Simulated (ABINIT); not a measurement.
Crystal: Ga2AsP.

```
As Ga P
1.0
     1.96511    1.13456    6.41726
    -1.96511    1.13456    6.41726
     0.00000   -2.26911    6.41726
As Ga P
1 2 1
Direct
  0.87507 0.87507 0.87507
  0.49751 0.49751 0.49751
  0.00244 0.00244 0.00244
  0.37498 0.37498 0.37498
```

The cell comes from a database or a generator and needn't be the stable form of this composition.

Base run:

```yaml
Program: ABINIT 10.8.3 (patched build)
Functional: LDA
Potentials_or_basis: JTH PAW LDA v2.0
Cutoff: 544 eV
k_mesh: 8 × 8 × 8
Occupations: fermi-dirac, width 0.05 eV
Spin: no spin polarisation
```

Its results: band gap on the k mesh 0.79 eV, direct; pressure -2.5 GPa; largest force 0.011 eV/Å.

Task: The run is repeated on the same cell with these changes: functional from LDA to PBEsol; potentials or basis from JTH PAW LDA v2.0 to JTH PAW PBE v2.0. What comes out?

Result: Band gap on the k mesh 0.93 eV, direct; pressure -0.3 GPa; largest force 0.025 eV/Å.

Caveats: the PAW data sets were made with another functional, which shifts forces and pressure a little (some runs).

Wall-clock times with 4 atoms in the input: LDA band structure, 8.5 min; PBEsol band structure, 8.8 min. They ran on one thread of Arm Neoverse V1. Launch command: `abinit run.abi > log 2>&1`. Each time covers all that its run computed. The hosts were shared, so the times are rough.
